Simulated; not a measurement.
Q: Write an input for a full relaxation of cell and atoms of Bi2Pd with PBE (scalar-relativistic), a cutoff of 420 eV (density cutoff 4 times that), a Γ-centred 8×8×8 mesh and Gaussian smearing of 0.05 eV, without spin polarisation. Stop at forces under 0.03 eV/Å and stress under 0.3 GPa, or after 60 steps. Forces, stress and eigenvalues are wanted. The structure:
```
CELL_PARAMETERS angstrom
-1.6917368743 1.6917368743 6.5329624745
1.6917368743 -1.6917368743 6.5329624745
1.6917368743 1.6917368743 -6.5329624745
ATOMIC_POSITIONS crystal
Bi 0.3630000000 0.3630000000 0.0000000000
Bi 0.6370000000 0.6370000000 0.0000000000
Pd 0.0000000000 0.0000000000 0.0000000000
```

A: 
```yaml
crystal:
  lattice:
    - [-1.6917368743, 1.6917368743, 6.5329624745]
    - [1.6917368743, -1.6917368743, 6.5329624745]
    - [1.6917368743, 1.6917368743, -6.5329624745]
  atoms:
    - { symbol: Bi, position: [0.363, 0.363, 0.0] }
    - { symbol: Bi, position: [0.637, 0.637, 0.0] }
    - { symbol: Pd, position: [0.0, 0.0, 0.0] }
basis:
  ecutwfc: 420
  ecutrho_ratio: 4
kpoints:
  mp_grid: { grid: [8, 8, 8] }
hamiltonian:
  xc: pbe
scf:
  occupations: { method: gaussian, width: 0.05 }
output:
  forces: true
  stress: true
  eigenvalues: true
relax:
  f_tol: 0.03
  max_steps: 60
  cell: { stress_tol: 0.3 }
```

Launched as:
```sh
dft run input.yaml --threads 4 --pin off --max-ram 7168MiB --backend cpu --events-out ev --progress --plain --runs-dir out
```

Run as written, it has 48 valence electrons, 1503 plane waves at Γ (in the final cell), 16 symmetry operations and 59 irreducible k-points; it took 27 SCF iterations in all. Cost: 7.2 s on 4 threads of Arm Neoverse V2 (shared host), peak memory 0.45 GiB.

The chain of runs began from a cell as deposited in COD, expanded in volume.
